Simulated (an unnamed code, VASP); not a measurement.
# SiO2 in VASP and in the unnamed code

INCAR

```
SYSTEM = SiO2
  PREC = Accurate
  ENCUT = 520
  EDIFF = 1E-7
  ISMEAR = 0
  SIGMA = 0.1
  LREAL = .FALSE.
  LASPH = .TRUE.
  NELM = 80
  ALGO = Normal
  ISIF = 2
  LWAVE = .FALSE.
  LCHARG = .FALSE.
  GGA = PE
  NBANDS = 44
```

Contents of KPOINTS:

```
Automatic mesh
0
G
  4 4 2
  0 0 0
```

The input POSCAR:

```
SiO2
1.0
    2.5137467048     -2.5137467048     -3.6894593404
    2.5137467048     -2.5137467048      3.6894593404
   -5.0274934096     -5.0274934096      0.0000000000
Si O
4 8
Direct
    0.0000000000      0.0000000000      0.0000000000
    0.5000000000      0.5000000000      0.5000000000
    0.5000000000      1.0000000000      0.7500000000
    1.0000000000      0.5000000000      0.2500000000
    0.4540554653      0.2040554653      0.5790554653
    0.9540554653      0.7040554653      0.0790554653
    0.7959445347      0.0459445347      0.8290554653
    0.2959445347      0.5459445347      0.3290554653
    0.2959445347      0.0459445347      0.9209445347
    0.7959445347      0.5459445347      0.4209445347
    0.4540554653      0.7040554653      0.6709445347
    0.9540554653      0.2040554653      0.1709445347
```

Input for the unnamed code:

```yaml
crystal:
  lattice:
    - [2.5137467048, -2.5137467048, -3.6894593404]
    - [2.5137467048, -2.5137467048, 3.6894593404]
    - [-5.0274934096, -5.0274934096, 0.0]
  atoms:
    - { symbol: Si, position: [0.0, 0.0, 0.0] }
    - { symbol: Si, position: [0.5, 0.5, 0.5] }
    - { symbol: Si, position: [0.5, 1.0, 0.75] }
    - { symbol: Si, position: [1.0, 0.5, 0.25] }
    - { symbol: O, position: [0.4540554653, 0.2040554653, 0.5790554653] }
    - { symbol: O, position: [0.9540554653, 0.7040554653, 0.0790554653] }
    - { symbol: O, position: [0.7959445347, 0.0459445347, 0.8290554653] }
    - { symbol: O, position: [0.2959445347, 0.5459445347, 0.3290554653] }
    - { symbol: O, position: [0.2959445347, 0.0459445347, 0.9209445347] }
    - { symbol: O, position: [0.7959445347, 0.5459445347, 0.4209445347] }
    - { symbol: O, position: [0.4540554653, 0.7040554653, 0.6709445347] }
    - { symbol: O, position: [0.9540554653, 0.2040554653, 0.1709445347] }
basis:
  ecutwfc: 420
kpoints:
  mp_grid: { grid: [4, 4, 2] }
hamiltonian:
  xc: pbe
scf:
  occupations: { method: gaussian, width: 0.1 }
  lower_state_search: "off"
output:
  forces: true
  stress: true
  eigenvalues: true
```

Alike in both runs: task single point; functional PBE; k mesh 4 × 4 × 2; occupations gaussian, width 0.1 eV; no spin polarisation.

```csv
,VASP,unnamed code
version,VASP 6.6.1,unnamed code
potentials or method,"VASP PAW PBE potentials, release 64 (Si, O)","scalar-relativistic, plane waves, PAW"
plane-wave cutoff (eV),520,420
valence electrons in the cell,64,64
```

|  | VASP | unnamed code | unnamed code less VASP |
| --- | --- | --- | --- |
| gap on the k mesh at the Fermi level (eV) | 5.73 | 5.73 | +0.001 |
| least direct gap on the mesh (eV) | 5.73 | 5.73 | +0.001 |
| pressure (GPa) | 0.1 | 0.0 | -0.09 |

Caveats: the k mesh is coarse (spacing up to 0.44 Å⁻¹), so the values aren't converged.

Cost of the runs:

|  | VASP | unnamed code |
| --- | --- | --- |
| wall time | not given | 17 s |
| run on | 1 core | 1 thread |
| processor | Intel Xeon 6975P-C (Granite Rapids) | AMD EPYC (Zen 3) |
| launch command | `mpirun -np 1 vasp_std > vasp.out` | `dft run input.yaml --threads 1 --pin off --max-ram 2560MiB --backend cpu --events-out ev --progress --plain --runs-dir out` |

Each time is that of a single run on a shared host, so it is rough. A time includes anything else that the run computed. The unnamed code was a development build. These times show the scale of the cost.
